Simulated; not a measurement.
RbCaH₃: a run of the program with trial settings.

```yaml
crystal:
  lattice:
    - [4.547, 0.0, 0.0]
    - [0.0, 4.547, 0.0]
    - [0.0, 0.0, 4.547]
  atoms:
    - { symbol: Rb, position: [0.0, 0.0, 0.0] }
    - { symbol: Ca, position: [0.5, 0.5, 0.5] }
    - { symbol: H, position: [0.0, 0.5, 0.5] }
    - { symbol: H, position: [0.5, 0.0, 0.5] }
    - { symbol: H, position: [0.5, 0.5, 0.0] }
total_charge: -1
basis:
  ecutwfc: 500
kpoints:
  mp_grid: { grid: [4, 4, 4] }
hamiltonian:
  xc: r2scan
scf:
  occupations: { method: gaussian, width: 0.1 }
  max_iter: 30
  convergence: { dr2_threshold: "1e-4 eV" }
output:
  forces: true
  stress: true
  eigenvalues: true
```

Command:

```bash
dft run input.yaml --threads 1 --pin off --max-ram 1331MiB --backend cpu --events-out ev --progress --plain --runs-dir out
```

Output, shortened (HF is the Harris–Foulkes energy, dr2 the density residual in eV):

```text
Warning: scf.convergence.dr2_threshold = 1e-4 eV is looser than this run's default, which is 1e-7 eV or tighter. The error in the forces grows as the threshold's square root, so leave the key out unless less accurate forces are enough
Warning: output.stress: scf.convergence.dr2_threshold = 1e-4 eV is looser than the 5e-10 eV advised for a printed stress (1e-10 eV for each atom of the cell: 5). What an SCF threshold leaves in a stress goes as its square root, and in the free energy as the threshold itself …
Pseudopotential: Rb, paw, valence charge 9, recommended cutoff 500 eV (meta_gga)
Pseudopotential: Ca, paw, valence charge 10, recommended cutoff 500 eV (meta_gga)
Pseudopotential: H, paw, valence charge 1, recommended cutoff 500 eV (meta_gga)
Crystal: 5 atoms, lattice volume = 94.010 Å³
Basis set: ecut = 500 eV, 2373 PW (Γ), exchange–correlation on 144×144×144 points (64 copies of the dense FFT grid, shifted against one another)
Bands: 17, of which v1, the nominal top of the filled ones, is band 12 counted from 1 (11 counted from 0)
Symmetry: 48 space group operations
Space group: Pm-3m (ITA 221), of the structure as read, at distance tolerance 4.5e-5 Å
k-points: 10 of 64
PAW frozen core: Rb, regenerated for the run's functional (the file was generated under x = pbe(κ = 0.804, μ = 0.2195), c = pbe(β = 0.0667))
PAW frozen core: Ca, regenerated for the run's functional (the file was generated under x = pbe(κ = 0.804, μ = 0.2195), c = pbe(β = 0.0667))
Initial density: superposition of atomic densities (neutral atoms scaled as one to the charged cell's electrons: chi_scale 0, normalization atom), corrected by the library's trained network
SCF iter   1: HF=-5145.090735 eV  Δρ=4.61e-2  dr2=2.53e0  dr2_τ=5.80e-2
SCF iter   2: HF=-5144.075047 eV  Δρ=1.57e-2  dr2=3.82e-1  dr2_τ=1.75e-2
SCF iter   3: HF=-5143.938934 eV  Δρ=4.03e-3  dr2=1.41e-2  dr2_τ=1.09e-3
SCF iter   4: HF=-5143.944301 eV  Δρ=8.50e-4  dr2=1.06e-3  dr2_τ=9.08e-5
SCF iter   5: F=-5143.944289 eV  HF=-5143.944262 eV  Δρ=1.98e-4  dr2=2.80e-5  dr2_τ=1.12e-5
SCF iter   6: F=-5143.944293 eV  HF=-5143.944293 eV  Δρ=5.76e-5  dr2=5.51e-6  dr2_τ=3.58e-7
SCF 1 converged in 6 iterations: F = -5143.944293 eV  dr2 = 5.51e-6
SCF converged after 6 iterations
Free energy (F): -5143.944293 eV
E sigma→0 (E₀):  -5143.941310 eV
Entropy (-TS):   -0.005966 eV (-1.193 meV/atom)
Fermi energy:    6.157539 eV
--- Forces (eV/Å), atoms counted from 1 ---
  atom   1  Rb    -0.00000000     0.00000000     0.00000000
  atom   2  Ca     0.00000000    -0.00000000    -0.00000000
  atom   3  H      0.00000000     0.00000000     0.00000000
  atom   4  H      0.00000000    -0.00000000    -0.00000000
  atom   5  H      0.00000000    -0.00000000     0.00000000
--- Stress (GPa, compression-positive) ---
       -6.519160       0.000000       0.000000
        0.000000      -6.519160       0.000000
        0.000000       0.000000      -6.519160
  P = ⅓ Tr σ = -6.5192 GPa (-65.192 kbar)
```

Settings here are deliberately varied, not converged. The charged cell sits in a uniform compensating background.

Wall times with 5 atoms in the input: PBE single point, 2.1 s; r2SCAN single point, 7.5 s. They ran on one thread (processor not recorded). The times give a sense of scale, and aren't a controlled comparison. The program was a development build.
